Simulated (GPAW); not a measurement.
Crystal: Si.

```xyz
1
Lattice="2.4327 0.0000 0.0000 -1.2163 2.1068 0.0000 0.0000 0.0000 2.2896" Properties=species:S:1:pos:R:3 pbc="T T T"
Si    0.0000    0.0000    0.0000
```

This isn't the form of Si at room conditions, which is diamond.

The cell isn't the ideal one: volume scaled by 0.8.

```yaml
Program: GPAW 26.7.0
Task: relaxation of cell and atoms
Functional: LDA
Potentials_or_basis: the program's PAW data sets (release 1.2.1) made for this functional
Cutoff: 600 eV
Basis: pw
k_mesh: 12 × 12 × 11
Occupations: gaussian, width 0.05 eV
Spin: collinear spin, ferromagnetic start
Starting_moments: "[0.5] μB"
```

At the start: pressure 42.0 GPa; volume 11.73 Å³/atom.

Task: Where does the relaxation end?

Result: Over 5 steps the energy falls by 310.1 meV/atom and the volume is 14.58 Å³/atom (+24.3 %); space group P6/mmm (No. 191, to 0.05 Å); moment 0.00 μB per cell.

The path:
| step | energy change (eV) | largest force (eV/Å) | pressure (GPa) | volume (Å³) |
| --- | --- | --- | --- | --- |
| 1 | 0.0000 | 0.0000 | 41.99 | 11.73 |
| 2 | -0.2679 | 0.0000 | 12.19 | 13.39 |
| 3 | -0.3078 | 0.0000 | 2.49 | 14.29 |
| 4 | -0.3101 | 0.0000 | 0.23 | 14.55 |
| 5 | -0.3101 | 0.0000 | -0.01 | 14.58 |

Final structure:
```cif
data_structure
_symmetry_space_group_name_H-M 'P 1'
_symmetry_Int_Tables_number 1
_cell_length_a 2.6052
_cell_length_b 2.6052
_cell_length_c 2.4811
_cell_angle_alpha 90.000
_cell_angle_beta 90.000
_cell_angle_gamma 120.000
_cell_volume 14.58
loop_
_atom_site_label
_atom_site_type_symbol
_atom_site_fract_x
_atom_site_fract_y
_atom_site_fract_z
_atom_site_occupancy
Si1 Si 0.00000 0.00000 0.00000 1
```

Caveat: each step starts from the last one's moments, so a moment once lost doesn't come back; the real-space grid changes only in steps as the cell moves; the volume moved by over 15 % at a fixed basis, so the end points are rough.

The LDA cell relaxation behind this needed 61 s on one thread of Arm Neoverse V1. The host was shared, so the time is rough.
